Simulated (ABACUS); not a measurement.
# Ta2C (P-3m1) in ABACUS: notebook

Runs on Ta2C. Level: PBE. Tasks: equation of state.

Everything below comes from runs of ABACUS 3.10.1. Logs are shortened: lines on timing, memory, paths and dates and some standing lists are left out, and cuts for length are marked.

**1. The crystal as given**

The structure is trigonal, space group P-3m1 (No. 164). The conventional cell has a = 3.106 Å, b = 3.106 Å, c = 4.946 Å, α = 90.00°, β = 90.00°, γ = 120.00°. Around Ta (site symmetry 3m) lie 3 C at 2.18 Å. Around C (site symmetry -3m) lie 6 Ta at 2.18 Å.

**2. Equation of state, PBE, 12.95 Å³/atom (volume scaled by 0.94)**

The input, INPUT:

```
INPUT_PARAMETERS
suffix              Ta2C
calculation         scf
basis_type          lcao
pseudo_dir          ./
orbital_dir         ./
symmetry            1
dft_functional      pbe
ecutwfc             100
pseudo_rcut         10
nspin               1
nbands              19
ks_solver           genelpa
smearing_method     fd
smearing_sigma      0.00367493
scf_thr             1e-07
scf_nmax            100
mixing_type         broyden
mixing_beta         0.7
cal_force           1
cal_stress          1
out_mul             1
```

The input, STRU:

```
ATOMIC_SPECIES
Ta 180.9479 Ta.upf
C 12.0110 C.upf

NUMERICAL_ORBITAL
Ta_confined-atom_7au_4s3p3d1f.orb
C_confined-atom_6au_3s3p2d1f.orb

LATTICE_CONSTANT
1.8897261246

LATTICE_VECTORS
3.0424964951 0.0000000000 0.0000000000
-1.5212482475 2.6348792556 0.0000000000
0.0000000000 0.0000000000 4.8454247282

ATOMIC_POSITIONS
Direct

Ta
0.0
2
0.6666666667 0.3333333333 0.7479900000 1 1 1
0.3333333333 0.6666666667 0.2520100000 1 1 1

C
0.0
1
0.0000000000 0.0000000000 0.0000000000 1 1 1
```

The input, KPT:

```
K_POINTS
0
Gamma
10 10 6 0 0 0
```

Potentials or basis: PseudoDojo NC SR 0.4.1 PBE standard, TZDP LCAO (the cutoffs set its grid).

Launch:

```console
> OMP_NUM_THREADS=1 mpirun -np 4 abacus > log
```

running log:

```text
ABACUS v3.10.1

               Atomic-orbital Based Ab-initio Computation at UStc

 ------------------------------------------------------------------------------------

 READING GENERAL INFORMATION
                           global_out_dir = OUT.Ta2C/
                           global_in_card = INPUT
                               pseudo_dir = ./
                              orbital_dir = ./
                                    DSIZE = 4
                                    GSIZE = 1

 READING UNITCELL INFORMATION
                                    ntype = 2
                  lattice constant (Bohr) = 1.88973
              lattice constant (Angstrom) = 1

 READING ATOM TYPE 1
                               atom label = Ta
                      L=0, number of zeta = 4
                      L=1, number of zeta = 3
                      L=2, number of zeta = 3
                      L=3, number of zeta = 1
             number of atom for this type = 2

 READING ATOM TYPE 2
                               atom label = C
                      L=0, number of zeta = 3
                      L=1, number of zeta = 3
                      L=2, number of zeta = 2
                      L=3, number of zeta = 1
             number of atom for this type = 1

                        TOTAL ATOM NUMBER = 3
DIRECT COORDINATES
    atom                   x                   y                   z     mag                  vx                  vy                  vz
taud_Ta1            0.6666666667        0.3333333333        0.7479900000  0.0000        0.0000000000        0.0000000000        0.0000000000
taud_Ta2            0.3333333333        0.6666666667        0.2520100000  0.0000        0.0000000000        0.0000000000        0.0000000000
taud_C1            0.0000000000        0.0000000000        0.0000000000  0.0000        0.0000000000        0.0000000000        0.0000000000

                          Volume (Bohr^3) = 262.132
                             Volume (A^3) = 38.8438

 Lattice vectors: (Cartesian coordinate: in unit of a_0)
              +3.0425                  +0                  +0
             -1.52125            +2.63488                  +0
                   +0                  +0            +4.84542
 Reciprocal vectors: (Cartesian coordinate: in unit of 2 pi/a_0)
            +0.328677           +0.189762                  -0
                   -0           +0.379524                  -0
                   +0                  -0            +0.20638
 The esolver type has been set to : ksdft_lcao

                PAO radial cut off (Bohr) = 10

 Read in pseudopotential file is Ta.upf
                     pseudopotential type = NC
          exchange-correlation functional = PBE
                 nonlocal core correction = 1
                        valence electrons = 13
                                     lmax = 3
                           number of zeta = 4
                     number of projectors = 8
                           L of projector = 0
                           L of projector = 0
                           L of projector = 1
                           L of projector = 1
                           L of projector = 2
                           L of projector = 2
                           L of projector = 3
                           L of projector = 3
                PAO radial cut off (Bohr) = 10

 Read in pseudopotential file is C.upf
                     pseudopotential type = NC
          exchange-correlation functional = PBE
                 nonlocal core correction = 1
                        valence electrons = 4
                                     lmax = 1
                           number of zeta = 2
                     number of projectors = 4
                           L of projector = 0
                           L of projector = 0
                           L of projector = 1
                           L of projector = 1
     initial pseudo atomic orbital number = 24

 SETUP THE ELECTRONS NUMBER
            electron number of element Ta = 13
      total electron number of element Ta = 26
             electron number of element C = 4
       total electron number of element C = 4
            AUTOSET number of electrons:  = 30
                           occupied bands = 15
                                   NLOCAL = 99
                                   NBANDS = 19
                                   NBANDS = 19
                                   NLOCAL = 99

%%%%%%%%%%%%%%%%%%%%%%%%%%%%%%%%%%%%%%%%%%%%%%%%%%%%%%%%%%%%%%%%%%%%%%%%%%%%%%%%%%%%%%%%%%%%%%%%%%%%%%%%%%
 Warning: the number of valence electrons in pseudopotential > 5 for Ta: [Xe] 4f14 5d3 6s2
 Pseudopotentials with additional electrons can yield (more) accurate outcomes, but may be less efficient.
 If you're confident that your chosen pseudopotential is appropriate, you can safely ignore this warning.
[... 86 lines left out ...]
                     BRAVAIS LATTICE NAME = 04. Hexagonal cell
                                    ibrav = 4
                       right hand lattice = 1
(for k-lattice: )
                             BRAVAIS TYPE = 4
                     BRAVAIS LATTICE NAME = 04. Hexagonal cell
                                    ibrav = 4
                       right hand lattice = 1
                        ROTATION MATRICES = 24
                               nkstot_ibz = 72
K-POINTS REDUCTION ACCORDING TO SYMMETRY
     IBZ    DIRECT_X    DIRECT_Y    DIRECT_Z  WEIGHT  ibz2bz
       1  0.00000000  0.00000000  0.00000000  0.0017       0
       2 -0.10000000  0.10000000  0.00000000  0.0100       1
       3 -0.20000000  0.20000000  0.00000000  0.0100       2
       4 -0.30000000  0.30000000  0.00000000  0.0100       3
       5 -0.40000000  0.40000000  0.00000000  0.0100       4
       6  0.50000000  0.50000000  0.00000000  0.0050       5
[... 22 lines left out ...]
      29  0.40000000  0.50000000  0.16666667  0.0200     115
      30  0.40000000 -0.30000000  0.16666667  0.0200     116
[... 42 further k points ...]

                               nkstot now = 72
[... K-POINTS DIRECT COORDINATES: 72 rows ...]

           k-point number in this process = 72
       minimum distributed K point number = 72
[... stars of the k points ...]

[... K-POINTS CARTESIAN COORDINATES: 72 rows ...]

[... K-POINTS DIRECT COORDINATES: 72 rows ...]

 SETUP PLANE WAVES FOR WAVE FUNCTIONS
     energy cutoff for wavefunc (unit:Ry) = 100
              fft grid for wave functions = [ 40, 40, 60 ]
                    number of plane waves = 6123
                         number of sticks = 283

 PARALLEL PW FOR WAVE FUNCTIONS
     PROC   COLUMNS(POT)             PW
        1             71           1533
        2             71           1531
        3             70           1528
        4             71           1531
 --------------- sum -------------------
        4            283           6123

 SET NONLOCAL PSEUDOPOTENTIAL PROJECTORS
 SET NONLOCAL PSEUDOPOTENTIAL PROJECTORS
 max number of nonlocal projetors among all species is 8

 -------------------------------------------
 SELF-CONSISTENT
 -------------------------------------------

 SETUP SEARCHING RADIUS FOR PROGRAM TO SEARCH ADJACENT ATOMS
                  longest orb rcut (Bohr) = 7
   longest nonlocal projector rcut (Bohr) = 2.3
                     search radius (Bohr) = 18.6
              searching radius is (Bohr)) = 18.6
         searching radius unit is (Bohr)) = 1.89
                         PeriodicBoundary = 1
                        Radius(unit:lat0) = 9.84
                                   glayer = [ 5, 5, 4 ]
                             glayer_minus = [ 4, 4, 3 ]

Find the coordinate range of the input atom(unit:lat0).
                                  min_tau = [ -18.3, -10.5, -14.5 ]
                                  max_tau = [ 19.8, 12.3, 18.2 ]
                                BoxNumber = [ 9, 9, 7 ]

 SETUP EXTENDED REAL SPACE GRID FOR GRID INTEGRATION
                          real space grid = [ 40, 40, 60 ]
                 big cell numbers in grid = [ 8, 8, 20 ]
             meshcell numbers in big cell = [ 5, 5, 3 ]
                        extended fft grid = [ 12, 12, 16 ]
                dimension of extened grid = [ 33, 33, 53 ]
                            UnitCellTotal = 75
              Atom number in sub-FFT-grid = 3
    Local orbitals number in sub-FFT-grid = 99
                                ParaV.nnr = 129704
                                 init_chg = atomic

 LCAO ALGORITHM --------------- ION=   1  ELEC=   1--------------------------------

 Density error is 0.0970830032509
----------------------------------------------------------
     Energy           Rydberg                 eV
----------------------------------------------------------
 E_KohnSham     -272.2864204362      -3704.6468059561
 E_Harris       -274.1176440309      -3729.5618811564
 E_Fermi        1.4745107890         20.0617484936
----------------------------------------------------------
[... 91 lines left out ...]
 Density error is 1.26920778831e-08
----------------------------------------------------------
     Energy           Rydberg                 eV
----------------------------------------------------------
 E_KohnSham     -272.5751911076      -3708.5757325027
 E_KS(sigma->0) -272.5749330764      -3708.5722218075
 E_Harris       -272.5751914134      -3708.5757366634
 E_band         -11.5678566207       -157.3887636884
 E_one_elec     -25.9931260786       -353.6546235010
 E_Hartree      30.1269997197        409.8988598319
 E_xc           -63.7664256745       -867.5867302666
 E_Ewald        -212.9421230117      -2897.2262171766
 E_entropy(-TS) -0.0005160625        -0.0070213904
 E_descf        0.0000000000         0.0000000000
 E_exx          0.0000000000         0.0000000000
 E_Fermi        1.4446308897         19.6552116070
----------------------------------------------------------

 charge density convergence is achieved
 final etot is -3708.5757325 eV
 EFERMI = 19.655211607 eV

 STATE ENERGY(eV) AND OCCUPATIONS    NSPIN == 1
 1/72 kpoint (Cartesian) = 0.0000 0.0000 0.0000 (1100 pws)
       1       -48.0564     0.00333333
       2       -47.9668     0.00333333
       3       -15.1808     0.00333333
       4       -14.3197     0.00333333
       5       -14.3197     0.00333333
       6       -14.1861     0.00333333
[... 104 lines left out ...]
       6       -14.5563      0.0100000
[... 11 lines left out ...]
      18        24.6773    2.39248e-46
      19        25.1219    3.28752e-50

[... levels at 66 further k points ...]

 correction force for each atom along direction 1 is 2.58351e-14
 correction force for each atom along direction 2 is 1.10953e-15
 correction force for each atom along direction 3 is 4.60106e-14
------------------------------------------------------------------------------------------
 TOTAL-FORCE (eV/Angstrom)
------------------------------------------------------------------------------------------
                       Ta1         0.0000000000         0.0000000000        -0.8542492811
                       Ta2         0.0000000000         0.0000000000         0.8542492811
                        C1         0.0000000000         0.0000000000         0.0000000000
------------------------------------------------------------------------------------------

----------------------------------------------------------------
 TOTAL-STRESS (KBAR)
----------------------------------------------------------------
       246.8362993937        -0.0000000047         0.0000000000
        -0.0000000047       246.8362994091         0.0000000000
         0.0000000000         0.0000000000       243.7348911361
----------------------------------------------------------------
 TOTAL-PRESSURE: 245.802497 KBAR

 --------------------------------------------
 !FINAL_ETOT_IS -3708.5757325026615945 eV
 --------------------------------------------
```

Wall time 12 s (4 MPI ranks of INTEL XEON PLATINUM 8581C at 2.30GHz (Emerald Rapids), shared host); peak memory 0.6 GiB.

What came out:

```
Free energy            : -3708.5757 eV
Pressure               : 24.6 GPa
Largest force          : 0.854 eV/Å
Band gap on the k mesh : none (metal or under the smearing width)
Mulliken charges       : Ta +0.38; C -0.76 e
```

Caveat: the atomic orbitals were generated for these runs and aren't a published set; Mulliken charges move with the basis; the basis of atomic orbitals isn't converged, which shifts pressures, moduli and gaps.

**3. Equation of state, PBE, 13.22 Å³/atom (volume scaled by 0.96)**

INPUT is that of step 2.

STRU: that of step 2 with these lines changed.

```diff
@@ -12,5 +12,5 @@
 LATTICE_VECTORS
-3.0424964951 0.0000000000 0.0000000000
--1.5212482475 2.6348792556 0.0000000000
-0.0000000000 0.0000000000 4.8454247282
+3.0639232327 0.0000000000 0.0000000000
+-1.5319616163 2.6534353547 0.0000000000
+0.0000000000 0.0000000000 4.8795485618
```

KPT is that of step 2.

Potentials or basis: PseudoDojo NC SR 0.4.1 PBE standard, TZDP LCAO (the cutoffs set its grid).

Launch:

```console
> OMP_NUM_THREADS=1 mpirun -np 4 abacus > log
```

Run time: 11 s. Hardware: 4 MPI ranks of INTEL XEON PLATINUM 8581C at 2.30GHz (Emerald Rapids), shared host; peak memory 0.6 GiB.

The run converged. Its results:

| Quantity | Value |
| --- | --- |
| Free energy | -3708.6828 eV |
| Pressure | 17.1 GPa |
| Largest force | 0.638 eV/Å |
| Band gap on the k mesh | none (metal or under the smearing width) |
| Mulliken charges | Ta +0.35; C -0.71 e |

Caveat: the atomic orbitals were generated for these runs and aren't a published set; Mulliken charges move with the basis; the basis of atomic orbitals isn't converged, which shifts pressures, moduli and gaps.

**4. Equation of state, PBE, 13.50 Å³/atom (volume scaled by 0.98)**

INPUT is that of step 3.

STRU: that of step 3 with these lines changed.

```diff
@@ -12,5 +12,5 @@
 LATTICE_VECTORS
-3.0639232327 0.0000000000 0.0000000000
--1.5319616163 2.6534353547 0.0000000000
-0.0000000000 0.0000000000 4.8795485618
+3.0850544055 0.0000000000 0.0000000000
+-1.5425272027 2.6717354872 0.0000000000
+0.0000000000 0.0000000000 4.9132016843
```

KPT is that of step 3.

Launch:

```console
> OMP_NUM_THREADS=1 mpirun -np 4 abacus > log
```

Wall time 10 s (4 MPI ranks of INTEL XEON PLATINUM 8581C at 2.30GHz (Emerald Rapids), shared host); peak memory 0.6 GiB.

The run converged. Its results:

```yaml
Free_energy: -3708.7530 eV
Pressure: 10.3 GPa
Largest_force: 0.439 eV/Å
Band_gap_on_the_k_mesh: none (metal or under the smearing width)
Mulliken_charges: Ta +0.33; C -0.66 e
```

Caveat: the atomic orbitals were generated for these runs and aren't a published set; Mulliken charges move with the basis; the basis of atomic orbitals isn't converged, which shifts pressures, moduli and gaps.

**5. Equation of state, PBE, 13.77 Å³/atom**

INPUT is that of step 4.

STRU: that of step 4 with these lines changed.

```diff
@@ -12,5 +12,5 @@
 LATTICE_VECTORS
-3.0850544055 0.0000000000 0.0000000000
--1.5425272027 2.6717354872 0.0000000000
-0.0000000000 0.0000000000 4.9132016843
+3.1059000000 0.0000000000 0.0000000000
+-1.5529500000 2.6897883016 0.0000000000
+0.0000000000 0.0000000000 4.9464000000
```

KPT is that of step 4.

Launch:

```console
> OMP_NUM_THREADS=1 mpirun -np 4 abacus > log
```

It took 10 s on 4 MPI ranks of INTEL XEON PLATINUM 8581C at 2.30GHz (Emerald Rapids), shared host; peak memory 0.6 GiB.

It converged, with:

* Free energy: -3708.7898 eV
* Pressure: 4.1 GPa
* Largest force: 0.256 eV/Å
* Band gap on the k mesh: none (metal or under the smearing width)
* Mulliken charges: Ta +0.31; C -0.61 e

Caveat: the atomic orbitals were generated for these runs and aren't a published set; Mulliken charges move with the basis; the basis of atomic orbitals isn't converged, which shifts pressures, moduli and gaps.

**6. Equation of state, PBE, 14.05 Å³/atom (volume scaled by 1.02)**

INPUT is that of step 5.

STRU: that of step 5 with these lines changed.

```diff
@@ -12,5 +12,5 @@
 LATTICE_VECTORS
-3.1059000000 0.0000000000 0.0000000000
--1.5529500000 2.6897883016 0.0000000000
-0.0000000000 0.0000000000 4.9464000000
+3.1264694736 0.0000000000 0.0000000000
+-1.5632347368 2.7076019883 0.0000000000
+0.0000000000 0.0000000000 4.9791585706
```

KPT is that of step 5.

Potentials or basis: PseudoDojo NC SR 0.4.1 PBE standard, TZDP LCAO (the cutoffs set its grid).

Launch:

```console
> OMP_NUM_THREADS=1 mpirun -np 4 abacus > log
```

Wall time 9.9 s (4 MPI ranks of INTEL XEON PLATINUM 8581C at 2.30GHz (Emerald Rapids), shared host); peak memory 0.6 GiB.

The run converged. Its results:

| Property | Result |
| --- | --- |
| Free energy | -3708.7965 eV |
| Pressure | -1.4 GPa |
| Largest force | 0.087 eV/Å |
| Band gap on the k mesh | none (metal or under the smearing width) |
| Mulliken charges | Ta +0.29; C -0.57 e |

Caveat: the atomic orbitals were generated for these runs and aren't a published set; Mulliken charges move with the basis; the basis of atomic orbitals isn't converged, which shifts pressures, moduli and gaps.

**7. Equation of state, PBE, 14.33 Å³/atom (volume scaled by 1.04)**

INPUT is that of step 6.

STRU: that of step 6 with these lines changed.

```diff
@@ -12,5 +12,5 @@
 LATTICE_VECTORS
-3.1264694736 0.0000000000 0.0000000000
--1.5632347368 2.7076019883 0.0000000000
-0.0000000000 0.0000000000 4.9791585706
+3.1467717923 0.0000000000 0.0000000000
+-1.5733858962 2.7251843121 0.0000000000
+0.0000000000 0.0000000000 5.0114916751
```

KPT is that of step 6.

Launch:

```console
> OMP_NUM_THREADS=1 mpirun -np 4 abacus > log
```

Run time: 10 s. Hardware: 4 MPI ranks of INTEL XEON PLATINUM 8581C at 2.30GHz (Emerald Rapids), shared host; peak memory 0.6 GiB.

It converged, with:

* Free energy: -3708.7762 eV
* Pressure: -6.4 GPa
* Largest force: 0.069 eV/Å
* Band gap on the k mesh: none (metal or under the smearing width)
* Mulliken charges: Ta +0.27; C -0.53 e

Caveat: the atomic orbitals were generated for these runs and aren't a published set; Mulliken charges move with the basis; the basis of atomic orbitals isn't converged, which shifts pressures, moduli and gaps.

**8. Equation of state, PBE, 14.60 Å³/atom (volume scaled by 1.06)**

INPUT is that of step 7.

STRU: that of step 7 with these lines changed.

```diff
@@ -12,5 +12,5 @@
 LATTICE_VECTORS
-3.1467717923 0.0000000000 0.0000000000
--1.5733858962 2.7251843121 0.0000000000
-0.0000000000 0.0000000000 5.0114916751
+3.1668154652 0.0000000000 0.0000000000
+-1.5834077326 2.7425426419 0.0000000000
+0.0000000000 0.0000000000 5.0434128648
```

KPT is that of step 7.

Launch:

```console
> OMP_NUM_THREADS=1 mpirun -np 4 abacus > log
```

Wall time 10 s (4 MPI ranks of INTEL XEON PLATINUM 8581C at 2.30GHz (Emerald Rapids), shared host); peak memory 0.6 GiB.

It converged, with:

```
Free energy            : -3708.7315 eV
Pressure               : -10.9 GPa
Largest force          : 0.213 eV/Å
Band gap on the k mesh : none (metal or under the smearing width)
Mulliken charges       : Ta +0.25; C -0.49 e
```

Caveat: the atomic orbitals were generated for these runs and aren't a published set; Mulliken charges move with the basis; the basis of atomic orbitals isn't converged, which shifts pressures, moduli and gaps.

**9. Equation of state, PBE**

Potentials or basis: PseudoDojo NC SR 0.4.1 PBE standard, TZDP LCAO (the cutoffs set its grid).

This step only gathers the single runs of the series.

What came out:

```
Equilibrium volume                        : 13.98 Å³/atom
Bulk modulus at fixed shape and positions : 273 GPa
Pressure derivative of the bulk modulus   : 4.2
```

Energy against volume, from the lowest point:
```csv
volume (Å³/atom),energy (meV/atom)
12.948,73.60
13.223,37.91
13.499,14.53
13.774,2.25
14.050,0.00
14.325,6.77
14.601,21.68
```

Caveat: the atomic orbitals were generated for these runs and aren't a published set; the cell was scaled at fixed shape and fractional positions, which overstates the stiffness of a crystal with free parameters, most of all of layers and chains; the basis of atomic orbitals isn't converged, which shifts pressures, moduli and gaps. Spin-orbit coupling is left out, which matters for the levels of Ta.
